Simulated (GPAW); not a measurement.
A run of GPAW 26.7.0:

Contents of run.py:

```python
import numpy as np
from ase.dft.bandgap import bandgap
from ase.io import read, write
from gpaw import GPAW, PW

atoms = read('POSCAR')
atoms.pbc = (True, True, False)

calc = GPAW(mode=PW(450),
            xc={'name': 'vdW-DF-cx', 'backend': 'libvdwxc'},
            kpts={'size': (9, 9, 1), 'gamma': True},
            occupations={'name': 'fermi-dirac', 'width': 0.05},
            nbands=54,
            convergence={'density': 1e-05, 'energy': 1e-05},
            maxiter=150,
            poissonsolver={'dipolelayer': 'xy'},
            txt='gpaw.txt')
atoms.calc = calc
energy = atoms.get_potential_energy()
forces = atoms.get_forces()
calc.write('gs.gpw')
write('result.traj', atoms)
print(f'Energy: {energy:.6f} eV')
print('Forces (eV/A):')
print(forces.round(4))
print('Fermi level:', round(calc.get_fermi_level(), 4), 'eV')
print(f'Gap: {bandgap(calc)[0]:.4f} eV, direct: {bandgap(calc, direct=True)[0]:.4f} eV')

v = calc.get_electrostatic_potential().mean(axis=(0, 1))
z = np.arange(len(v)) * atoms.cell[2, 2] / len(v)
ef = calc.get_fermi_level()
np.savetxt('planar.dat', np.c_[z, v], fmt='%.4f')
below, above = np.interp([1.5, atoms.cell[2, 2] - 1.5], z, v) - ef
print(f'Work functions: bottom {below:.4f} eV, top {above:.4f} eV')
print('Dipole moment:', *calc.get_dipole_moment().round(5), 'e A')
```

The input POSCAR:

```
Nb2InS4
1.0
    3.3388606147      0.0000000000      0.0000000000
   -1.6694303074      2.8915381120      0.0000000000
    0.0000000000      0.0000000000     26.8755988959
S Nb S In S Nb S
1 1 1 1 1 1 1
Direct
    0.3333333300      0.6666666600      0.2790635487
    0.6666666700      0.3333333400      0.3372946485
    0.3333333300      0.6666666600      0.3955257484
    0.3333333300      0.6666666600      0.5000000000
    0.3333333300      0.6666666600      0.6044742516
    0.6666666700      0.3333333400      0.6627053515
    0.3333333300      0.6666666600      0.7209364513
```

Potentials or basis: GPAW PAW data sets (gpaw-data 1.2.1), pw.

Launch:

```console
$ OMP_NUM_THREADS=1 python run.py
```

Hardware: 1 thread of Arm Neoverse V2, with other jobs on the host.

Estimate the wall time of this run.

It took 90 s on 1 thread of Arm Neoverse V2, on a shared host, peak memory 0.36 GiB. Counts: scf iterations 13, plane waves 5648, bands 54, k points 12.
